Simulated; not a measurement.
The following input was run with an electronic-structure code.

```yaml
crystal:
  lattice:
    - [3.6058266328, 0.0, 0.0]
    - [0.0, 8.3650678866, 0.0]
    - [0.0, 0.0, 23.5330844679]
  atoms:
    - { symbol: Cl, position: [0.0, 0.5, 0.3187002541], spin: 0.21 }
    - { symbol: Cl, position: [0.0, 0.0, 0.3416388669], spin: 0.21 }
    - { symbol: Os, position: [0.0, 0.5, 0.4150847803], spin: 1.11 }
    - { symbol: Cl, position: [0.5, 0.6862784897, 0.4150847803] }
    - { symbol: Cl, position: [0.5, 0.3137215103, 0.4150847803] }
    - { symbol: Cl, position: [0.0, 0.0, 0.4885306936], spin: 0.21 }
    - { symbol: Cl, position: [0.0, 0.5, 0.5114693064], spin: 0.21 }
    - { symbol: Os, position: [0.0, 0.0, 0.5849152197], spin: 1.11 }
    - { symbol: Cl, position: [0.5, 0.1862784897, 0.5849152197] }
    - { symbol: Cl, position: [0.5, 0.8137215103, 0.5849152197] }
    - { symbol: Cl, position: [0.0, 0.5, 0.6583611331], spin: 0.21 }
    - { symbol: Cl, position: [0.0, 0.0, 0.6812997459], spin: 0.21 }
basis:
  ecutwfc: 420
kpoints:
  mp_grid: { grid: [10, 4, 1] }
hamiltonian:
  xc: pbe
  dispersion: d3bj
scf:
  occupations: { method: gaussian, width: 0.05 }
output:
  forces: true
  stress: true
  eigenvalues: true
  populations: true
magnetization:
  spin_polarized: true
efield:
  axis: 3
  dipole_correction: true
```

It can be run as
```bash
dft run input.yaml --threads 1 --pin off --backend cpu --events-out ev --progress --plain --runs-dir out  # memory cap (--max-ram) not shown
```

Theory: DFT PBE+D3(BJ), scalar-relativistic, plane waves, PAW.

Abridged output (iterations and final results):

```
SCF iter   1: F=—  HF=-33567.262500 eV  |F-HF|=—  |Δ(HF+E_count)|=         —  Δρ=1.59e-2 (↑1.40e-2 ↓1.59e-2) dr2=1.30e1  dr2_m=2.73e-1  M=4.010 μB ∫|m|=4.050 μB  β_m=1.00  ethr=3.10e-3  p= 0.000 e·Å  D=-1.71e-14 V/Å  ΔV_dip=0.00 eV  dr2_dipole=3.79e-8  V_vac-E_F(+/−)=6.32/6.32 eV  ⟨swp⟩=6.8  Hψ=9520  notcnv=0  defer=100
Mixer restart at iter 1: flushing history
efield: sawtooth ramp at fractional position 0.9500 (placed from the atoms, in the widest stretch of the axis that holds none; the zero of the levels goes with the place), width 0.1000; the density the first Hamiltonian is built on has a dipole p =  0.000 e·Å; the dipole correction subtracts the counter field D = -1.71e-14 V/Å, which shifts the + side's vacuum level by +0.00 eV against the − side's; the planar-averaged density in the ramp window peaks in size at 7.9e-7 e/Å³
spin=Collinear: LDOS preconditioning applied to the charge; magnetization (m = ρ↑ − ρ↓) channel mixes plain (no charge-response kernel on spin).
SCF iter   2: F=—  HF=-33567.887273 eV  |F-HF|=—  |Δ(HF+E_count)|=   6.25e-1  Δρ=9.83e-3 (↑8.92e-3 ↓9.83e-3) dr2=5.86e0  dr2_m=7.63e-2  M=4.902 μB ∫|m|=5.003 μB  β_m=0.50  ethr=3.10e-3  p=0.000 e·Å  D=2.30e-5 V/Å  ΔV_dip= 0.00 eV  dr2_dipole=2.40e-9  V_vac-E_F(+/−)=6.66/6.66 eV  ⟨swp⟩=2.1  Hψ=3165  notcnv=0  defer=252
density mixer auto → msr1: a metal under ldos (density of states about μ 1.32 of a free-electron gas's, 92 screened modes)
SCF iter   3: F=—  HF=-33567.703194 eV  |F-HF|=—  |Δ(HF+E_count)|=   1.84e-1  Δρ=6.21e-3 (↑5.86e-3 ↓6.21e-3) dr2=1.13e-1  dr2_m=2.06e-1  M=5.588 μB ∫|m|=5.826 μB  β_m=0.62  ethr=3.10e-3  p=0.000 e·Å  D=9.98e-6 V/Å  ΔV_dip= 0.00 eV  dr2_dipole=2.83e-9  V_vac-E_F(+/−)=7.47/7.47 eV  ⟨swp⟩=2.5  Hψ=4355  notcnv=0  defer=252
SCF iter   4: F=—  HF=-33567.856361 eV  |F-HF|=—  |Δ(HF+E_count)|=   1.53e-1  Δρ=3.43e-3 (↑2.16e-3 ↓3.43e-3) dr2=3.36e-2  dr2_m=4.40e-2  M=5.275 μB ∫|m|=5.476 μB  β_m=0.78  ethr=1.11e-4  p= 0.000 e·Å  D=-1.06e-6 V/Å  ΔV_dip=0.00 eV  dr2_dipole=8.28e-10  V_vac-E_F(+/−)=7.51/7.51 eV  ⟨swp⟩=2.2  Hψ=4758  notcnv=0  defer=252
SCF iter   5: F=—  HF=-33567.880742 eV  |F-HF|=—  |Δ(HF+E_count)|=   2.44e-2  Δρ=8.58e-4 (↑5.76e-4 ↓8.58e-4) dr2=6.97e-3  dr2_m=2.18e-3  M=5.043 μB ∫|m|=5.228 μB  β_m=0.88  ethr=3.29e-5  p= 0.000 e·Å  D=-8.24e-6 V/Å  ΔV_dip=0.00 eV  dr2_dipole=1.20e-8  V_vac-E_F(+/−)=7.47/7.47 eV  ⟨swp⟩=2.0  Hψ=4428  notcnv=0  defer=252
SCF iter   6: F=—  HF=-33567.882913 eV  |F-HF|=—  |Δ(HF+E_count)|=   2.17e-3  Δρ=2.69e-4 (↑2.32e-4 ↓2.69e-4) dr2=1.38e-3  dr2_m=1.29e-4  M=5.033 μB ∫|m|=5.218 μB  β_m=0.80  ethr=6.83e-6  p=0.000 e·Å  D=1.50e-6 V/Å  ΔV_dip= 0.00 eV  dr2_dipole=1.15e-9  V_vac-E_F(+/−)=7.45/7.45 eV  ⟨swp⟩=2.0  Hψ=3989  notcnv=0  defer=252
SCF iter   7: F=—  HF=-33567.882693 eV  |F-HF|=—  |Δ(HF+E_count)|=   2.20e-4  Δρ=1.10e-4 (↑1.07e-4 ↓1.10e-4) dr2=2.07e-4  dr2_m=3.65e-5  M=5.024 μB ∫|m|=5.208 μB  β_m=0.82  ethr=1.35e-6  p= 0.000 e·Å  D=-1.46e-6 V/Å  ΔV_dip=0.00 eV  dr2_dipole=2.22e-10  V_vac-E_F(+/−)=7.44/7.44 eV  ⟨swp⟩=2.1  Hψ=3546  notcnv=0  defer=252
SCF iter   8: F=—  HF=-33567.882707 eV  |F-HF|=—  |Δ(HF+E_count)|=   1.39e-5  Δρ=3.91e-5 (↑2.90e-5 ↓3.91e-5) dr2=4.08e-5  dr2_m=3.25e-6  M=5.021 μB ∫|m|=5.205 μB  β_m=0.80  ethr=2.03e-7  p= 0.000 e·Å  D=-2.62e-7 V/Å  ΔV_dip=0.00 eV  dr2_dipole=7.52e-13  V_vac-E_F(+/−)=7.44/7.44 eV  ⟨swp⟩=2.1  Hψ=3780  notcnv=0  defer=252
SCF iter   9: F=—  HF=-33567.882714 eV  |F-HF|=—  |Δ(HF+E_count)|=   6.85e-6  Δρ=1.92e-5 (↑1.92e-5 ↓1.85e-5) dr2=5.02e-6  dr2_m=1.37e-6  M=5.023 μB ∫|m|=5.207 μB  β_m=0.72  ethr=4.00e-8  p= 0.000 e·Å  D=-2.15e-7 V/Å  ΔV_dip=0.00 eV  dr2_dipole=7.15e-12  V_vac-E_F(+/−)=7.44/7.44 eV  ⟨swp⟩=2.0  Hψ=3578  notcnv=0  defer=252
SCF iter  10: F=—  HF=-33568.851078 eV  |F-HF|=—  |Δ(HF+E_count)|=         —  Δρ=1.89e-2 (↑1.89e-2 ↓1.81e-2) dr2=3.93e-2  dr2_m=2.22e0  M=1.667 μB ∫|m|=4.762 μB  β_m=1.00  ethr=4.92e-9  p= 0.000 e·Å  D=-1.68e-7 V/Å  ΔV_dip=0.00 eV  dr2_dipole=8.92e-3  V_vac-E_F(+/−)=7.40/7.40 eV  ⟨swp⟩=2.0  Hψ=3914  notcnv=0  defer=252
Mixer restart at iter 10: flushing history
SCF iter  11: F=—  HF=-33567.874245 eV  |F-HF|=—  |Δ(HF+E_count)|=   9.77e-1  Δρ=2.46e-3 (↑1.75e-3 ↓2.46e-3) dr2=1.52e-2  dr2_m=2.76e-2  M=1.547 μB ∫|m|=5.006 μB  β_m=0.72  ethr=4.90e-5  p=0.006 e·Å  D=1.53e-3 V/Å  ΔV_dip=-0.04 eV  dr2_dipole=1.13e-3  V_vac-E_F(+/−)=7.42/7.45 eV  ⟨swp⟩=3.0  Hψ=5691  notcnv=0  defer=252
SCF iter  12: F=—  HF=-33567.883985 eV  |F-HF|=—  |Δ(HF+E_count)|=   9.74e-3  Δρ=1.05e-3 (↑7.23e-4 ↓1.05e-3) dr2=4.66e-3  dr2_m=4.95e-3  M=1.545 μB ∫|m|=5.064 μB  β_m=0.86  ethr=1.49e-5  p=0.010 e·Å  D=2.55e-3 V/Å  ΔV_dip=-0.06 eV  dr2_dipole=8.10e-4  V_vac-E_F(+/−)=7.41/7.47 eV  ⟨swp⟩=2.0  Hψ=4516  notcnv=0  defer=252
SCF iter  13: F=—  HF=-33567.887005 eV  |F-HF|=—  |Δ(HF+E_count)|=   3.02e-3  Δρ=2.18e-4 (↑2.09e-4 ↓2.18e-4) dr2=2.31e-3  dr2_m=1.56e-4  M=1.535 μB ∫|m|=5.101 μB  β_m=0.82  ethr=4.57e-6  p=0.006 e·Å  D=1.55e-3 V/Å  ΔV_dip=-0.04 eV  dr2_dipole=6.34e-4  V_vac-E_F(+/−)=7.43/7.46 eV  ⟨swp⟩=2.0  Hψ=4097  notcnv=0  defer=252
SCF iter  14: F=—  HF=-33567.886832 eV  |F-HF|=—  |Δ(HF+E_count)|=   1.73e-4  Δρ=1.01e-4 (↑7.17e-5 ↓1.01e-4) dr2=2.46e-4  dr2_m=2.97e-5  M=1.541 μB ∫|m|=5.102 μB  β_m=0.90  ethr=2.26e-6  p=0.006 e·Å  D=1.46e-3 V/Å  ΔV_dip=-0.03 eV  dr2_dipole=8.95e-5  V_vac-E_F(+/−)=7.43/7.46 eV  ⟨swp⟩=2.0  Hψ=3334  notcnv=0  defer=252
SCF iter  15: F=—  HF=-33567.886868 eV  |F-HF|=—  |Δ(HF+E_count)|=   3.52e-5  Δρ=6.58e-5 (↑3.30e-5 ↓6.58e-5) dr2=4.06e-5  dr2_m=8.75e-6  M=1.544 μB ∫|m|=5.096 μB  β_m=0.82  ethr=2.41e-7  p=0.004 e·Å  D=1.04e-3 V/Å  ΔV_dip=-0.02 eV  dr2_dipole=1.22e-8  V_vac-E_F(+/−)=7.43/7.46 eV  ⟨swp⟩=2.0  Hψ=3626  notcnv=0  defer=252
SCF iter  16: F=—  HF=-33567.886867 eV  |F-HF|=—  |Δ(HF+E_count)|=   8.06e-7  Δρ=3.32e-5 (↑1.31e-5 ↓3.32e-5) dr2=6.34e-6  dr2_m=3.02e-6  M=1.543 μB ∫|m|=5.095 μB  β_m=0.91  ethr=3.98e-8  p=0.004 e·Å  D=1.02e-3 V/Å  ΔV_dip=-0.02 eV  dr2_dipole=2.71e-8  V_vac-E_F(+/−)=7.43/7.46 eV  ⟨swp⟩=2.0  Hψ=3872  notcnv=0  defer=252
SCF iter  17: F=—  HF=-33567.886873 eV  |F-HF|=—  |Δ(HF+E_count)|=   6.07e-6  Δρ=2.12e-5 (↑9.98e-6 ↓2.12e-5) dr2=4.87e-6  dr2_m=1.03e-6  M=1.543 μB ∫|m|=5.095 μB  β_m=0.96  ethr=6.21e-9  p=0.004 e·Å  D=9.78e-4 V/Å  ΔV_dip=-0.02 eV  dr2_dipole=4.51e-9  V_vac-E_F(+/−)=7.43/7.46 eV  ⟨swp⟩=2.4  Hψ=3861  notcnv=0  defer=252
SCF iter  18: F=—  HF=-33567.886875 eV  |F-HF|=—  |Δ(HF+E_count)|=   1.94e-6  Δρ=7.80e-6 (↑4.72e-6 ↓7.80e-6) dr2=8.39e-7  dr2_m=1.38e-7  M=1.543 μB ∫|m|=5.095 μB  β_m=0.94  ethr=4.77e-9  p=0.004 e·Å  D=9.52e-4 V/Å  ΔV_dip=-0.02 eV  dr2_dipole=3.90e-9  V_vac-E_F(+/−)=7.43/7.46 eV  ⟨swp⟩=2.5  Hψ=3765  notcnv=0  defer=252
SCF iter  19: F=—  HF=-33567.886875 eV  |F-HF|=—  |Δ(HF+E_count)|=   3.39e-7  Δρ=2.05e-6 (↑1.34e-6 ↓2.05e-6) dr2=1.51e-7  dr2_m=8.89e-9  M=1.543 μB ∫|m|=5.095 μB  β_m=0.92  ethr=8.22e-10  p=0.004 e·Å  D=9.37e-4 V/Å  ΔV_dip=-0.02 eV  dr2_dipole=5.71e-8  V_vac-E_F(+/−)=7.43/7.46 eV  ⟨swp⟩=2.5  Hψ=3693  notcnv=0  defer=252
SCF iter  20: F=—  HF=-33567.886875 eV  |F-HF|=—  |Δ(HF+E_count)|=   1.06e-7  Δρ=8.08e-7 (↑5.07e-7 ↓8.08e-7) dr2=3.69e-8  dr2_m=1.32e-9  M=1.543 μB ∫|m|=5.095 μB  β_m=0.96  ethr=1.48e-10  p=0.004 e·Å  D=9.33e-4 V/Å  ΔV_dip=-0.02 eV  dr2_dipole=1.38e-8  V_vac-E_F(+/−)=7.43/7.46 eV  ⟨swp⟩=2.2  Hψ=3384  notcnv=0  defer=252
SCF iter  21: F=-33567.886875 eV  HF=-33567.886875 eV  |F-HF|=2.84e-10  |Δ(HF+E_count)|=   2.98e-8  Δρ=6.94e-7 (↑4.57e-7 ↓6.94e-7) dr2=6.41e-9  dr2_m=1.19e-9  M=1.543 μB ∫|m|=5.095 μB  ethr=3.62e-11  p=0.004 e·Å  D=9.30e-4 V/Å  ΔV_dip=-0.02 eV  dr2_dipole=1.92e-10  V_vac-E_F(+/−)=7.43/7.46 eV  ⟨swp⟩=18.6  Hψ=12073  notcnv=0
SCF 1 converged in 21 iterations: F = -33567.886875 eV  dr2 = 6.41e-9
SCF converged after 21 iterations
the last check of whether an eigenvalue changes by more than its tolerance under the output density was not made (no_room)
Magnetization: 1.5429 μB (51.7714 up, 50.2286 down)
Absolute magnetization: 5.0925 μB (∫|ρ↑−ρ↓|, with the PAW one-centre terms)
Spin contamination: 1.6704 ħ² per cell (⟨S²⟩ above its minimum at these occupations)
Per-site moments (μB) at R_I (Å): [(0.18796909, 0.93564289), (0.65339576, 1.42593732), (0.92896688, 0.93564289), (0.03343769, 0.98297841), (0.03343769, 0.98297841), (-0.15360177, 0.93564289), (0.15481382, 0.93564289), (-0.85452489, 0.93564289), (-0.01401939, 0.98297841), (-0.01401939, 0.98297841), (0.66892400, 1.42593732), (-0.17580540, 0.93564289)]
Free energy (F): -33567.886875 eV
Harris-Foulkes:  -33567.886875 eV  (|F-HF|=2.84e-10)
Internal energy: -33567.861800 eV  (E = F + TS)
E sigma→0 (E₀):  -33567.874338 eV
Entropy (-TS):   -0.025075 eV (-2.090 meV/atom)
Fermi energy:    -2.844043 eV
Dipole field:    D = 0.000920 V/Å  (p = 0.003609 e·Å, saw-weighted, corrected)
Work function:   Φ+ = 7.4343 eV   Φ− = 7.4560 eV
Levels:          The Fermi level and band energies are counted from a zero that moves with the ramp; work functions are not
--- Per-component energies (eV) ---
  E_band       = -1650.757744
  E_kinetic    = 2719.713079
  E_local      = -53996.401289  (includes V_loc(G=0)·N_el)
  E_nonlocal   = 281.162623
  E_hartree    = 25750.071587
  E_xc         = -1591.582016
  E_vxc        = -1770.498169  (∫ρ·V_xc dr)
  E_paw        = -24614.068091  (= ΣΔE_a)
  E_vpaw       = -384.874532  (= ΣTr[D̂ρ^β])
  E_aug_tail   = 0.000766  (compensation charges beyond the density's cutoff)
  E_efield     = 0.000002  (sawtooth field / dipole correction)
  E_vefield    = 0.000003  (∫n·V_field dr)
  E_ewald      = 17885.290950
  E_disp       = -2.049411  (pairwise vdW)
  E_smearing   = -0.025075  (= −TS)
--- Forces (eV/Å), atoms counted from 1 ---
  atom   1  Cl     0.00000000     0.00000000     0.29828639
  atom   2  Cl     0.00000000     0.00000000     0.07568808
  atom   3  Os     0.00000000     0.00000000    -0.21354755
  atom   4  Cl     0.00000000     0.05922997    -0.03089407
  atom   5  Cl     0.00000000    -0.05922997    -0.03089407
  atom   6  Cl     0.00000000     0.00000000     0.13427193
  atom   7  Cl     0.00000000     0.00000000    -0.10376932
  atom   8  Os     0.00000000     0.00000000     0.27338170
  atom   9  Cl     0.00000000     0.01373727    -0.00450954
  atom  10  Cl     0.00000000    -0.01373727    -0.00450954
  atom  11  Cl     0.00000000     0.00000000    -0.05463616
  atom  12  Cl     0.00000000     0.00000000    -0.33887263
--- Stress (GPa, compression-positive) ---
       -0.885510       0.000000       0.000000
        0.000000      -0.326173       0.000000
        0.000000       0.000000      -0.496816
  P = ⅓ Tr σ = -0.5695 GPa (-5.695 kbar)
--- Band table (eV; the first three rows and the last of 36) ---
  k-point 0 ↑: bands = ["-89.5835", "-88.9917", "-49.3602", "-48.9792", "-48.8647", "-48.4565", "-48.2855", "-48.2108", "-18.9539", "-18.8497", "-17.9620", "-17.9071", "-17.5149", "-17.3355", "-17.2355", "-17.0465", "-15.7144", "-15.6879", "-8.8574", "-8.6760", "-8.6203", "-8.3664", "-8.0045", "-7.7883", "-7.6996", "-7.1428", "-6.6633", "-6.5651", "-6.2183", "-6.1294", "-6.0677", "-5.7730", "-5.5379", "-5.3861", "-5.1161", "-4.9733", "-4.7244", "-4.6158", "-4.3099", "-4.2645", "-4.1623", "-3.9869", "-3.9114", "-3.8380", "-3.5219", "-3.4652", "-3.4161", "-3.3619", "-3.2214", "-3.2160", "-2.8048", "-2.7772", "-2.0490", "-1.9169", "-0.3366", "0.0301", "0.1254", "0.5374", "3.1038", "3.7185", "4. ...
  k-point 1 ↑: bands = ["-89.5835", "-88.9917", "-49.3602", "-48.9792", "-48.8647", "-48.4565", "-48.2855", "-48.2108", "-18.9440", "-18.8550", "-17.9688", "-17.9200", "-17.5053", "-17.3347", "-17.2328", "-17.0456", "-15.7128", "-15.6864", "-8.8485", "-8.6815", "-8.6209", "-8.3672", "-8.0317", "-7.8162", "-7.6445", "-7.1601", "-6.6811", "-6.5937", "-6.2015", "-6.1281", "-6.0787", "-5.6872", "-5.5049", "-5.3879", "-5.1368", "-5.0184", "-4.7245", "-4.5452", "-4.3027", "-4.2630", "-4.1596", "-4.0237", "-3.9169", "-3.8334", "-3.5085", "-3.4739", "-3.4202", "-3.3722", "-3.2258", "-3.2209", "-2.8360", "-2.8062", "-2.0510", "-1.9574", "-0.3264", "0.0390", "0.1789", "0.5244", "3.3048", "3.8213", "4. ...
  k-point 2 ↑: bands = ["-89.5835", "-88.9917", "-49.3602", "-48.9792", "-48.8647", "-48.4565", "-48.2855", "-48.2108", "-18.9322", "-18.8622", "-17.9746", "-17.9333", "-17.4962", "-17.3340", "-17.2300", "-17.0448", "-15.7112", "-15.6849", "-8.8384", "-8.6881", "-8.6214", "-8.3680", "-8.0555", "-7.8419", "-7.5883", "-7.1857", "-6.6963", "-6.6173", "-6.1793", "-6.1293", "-6.0926", "-5.5624", "-5.5365", "-5.3898", "-5.1571", "-5.0237", "-4.6394", "-4.5911", "-4.2835", "-4.2631", "-4.1568", "-4.0676", "-3.9226", "-3.8274", "-3.5036", "-3.4719", "-3.4207", "-3.3843", "-3.2300", "-3.2260", "-2.8893", "-2.8075", "-2.0529", "-1.9994", "-0.3162", "0.0479", "0.2421", "0.4982", "3.6148", "3.8658", "4. ...
  k-point 17 ↓: bands = ["-89.5476", "-88.9814", "-49.3755", "-48.9300", "-48.7950", "-48.3977", "-48.3420", "-48.1916", "-18.1478", "-18.1317", "-18.1103", "-18.1103", "-17.5374", "-17.2841", "-17.0851", "-16.8136", "-14.8145", "-14.7996", "-9.1568", "-9.0779", "-8.2054", "-7.9489", "-7.7750", "-7.6780", "-7.2741", "-7.2655", "-7.1672", "-7.1500", "-6.9911", "-6.8701", "-6.4913", "-5.8333", "-5.6060", "-5.4920", "-5.4819", "-5.4776", "-5.1716", "-5.0375", "-4.6640", "-4.5158", "-4.3475", "-4.2850", "-3.8388", "-3.5110", "-3.4865", "-3.3897", "-3.1322", "-3.0189", "-2.9511", "-2.9291", "-2.8367", "-2.8362", "-2.2740", "-2.1462", "-0.4799", "-0.1291", "0.3038", "0.5651", "4.0637", "4.3882", " ...
--- Löwdin populations: 12 sites ---
  site symbol q [e]    m [muB]
     0     Cl      7.1348     0.2821
     1     Cl      7.2438     0.6834
     2     Os     15.0309     1.2051
     3     Cl      7.0728     0.0530
     4     Cl      7.0728     0.0530
     5     Cl      7.1847    -0.2317
     6     Cl      7.1882     0.2328
     7     Os     15.0375    -1.1085
     8     Cl      7.0732    -0.0309
     9     Cl      7.0732    -0.0309
    10     Cl      7.2411     0.7018
    11     Cl      7.1321    -0.2643
  spilling = 0.005047 (of n_electrons = 102.000000)
```

Self-consistency was reached.

Spin-orbit coupling is left out, which matters for the bands of heavy elements.

Wall time of the runs: PBE+D3(BJ) cell relaxation (5 atoms), 2.8 min on one thread of Arm Neoverse V1; PBE+D3(BJ) single point (12 atoms), 7.1 min on one thread (processor not recorded). Each time covers all that its run computed. Some hosts were shared, so the times are rough. The program was a development build.
